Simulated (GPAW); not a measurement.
Crystal: Hf.

```
CELL_PARAMETERS angstrom
3.19670 0.00000 0.00000
-1.59835 2.76842 0.00000
0.00000 0.00000 5.05780
ATOMIC_POSITIONS crystal
Hf 0.66667 0.33333 0.75000
Hf 0.33333 0.66667 0.25000
```

- Program: GPAW 26.7.0
- Task: relaxation of cell and atoms
- Functional: PBEsol
- Dispersion: D3(BJ)
- Potentials or basis: PAW data sets generated in the run's folder for this functional
- Cutoff: 600 eV
- Basis: pw
- k mesh: 10 × 10 × 5
- Occupations: fermi-dirac, width 0.05 eV
- Spin: no spin polarisation

At the start: pressure -7.2 GPa; volume 22.38 Å³/atom.

Where does the relaxation end?

Over 3 steps the energy falls by 35.1 meV/atom and the volume is 20.88 Å³/atom (-6.7 %); space group P6_3/mmc (No. 194, to 0.05 Å).

Step by step:
| step | energy change (eV) | largest force (eV/Å) | pressure (GPa) | volume (Å³) |
| --- | --- | --- | --- | --- |
| 1 | 0.0000 | 0.0000 | -7.22 | 44.76 |
| 2 | -0.0373 | 0.0000 | -5.08 | 43.80 |
| 3 | -0.0702 | 0.0000 | 0.27 | 41.76 |

Final structure:
```cif
data_structure
_symmetry_space_group_name_H-M 'P 1'
_symmetry_Int_Tables_number 1
_cell_length_a 3.1253
_cell_length_b 3.1253
_cell_length_c 4.9373
_cell_angle_alpha 90.000
_cell_angle_beta 90.000
_cell_angle_gamma 120.000
_cell_volume 41.76
loop_
_atom_site_label
_atom_site_type_symbol
_atom_site_fract_x
_atom_site_fract_y
_atom_site_fract_z
_atom_site_occupancy
Hf1 Hf 0.66667 0.33333 0.75000 1
Hf2 Hf 0.33333 0.66667 0.25000 1
```

Caveat: the real-space grid changes only in steps as the cell moves; pairwise dispersion overbinds metals, which lowers pressure and volume.

Time and hardware: the PBEsol+D3(BJ) cell relaxation behind this (2 atoms in its input) needed 98 s of wall time on one thread of Arm Neoverse V1. The host was shared with other jobs.
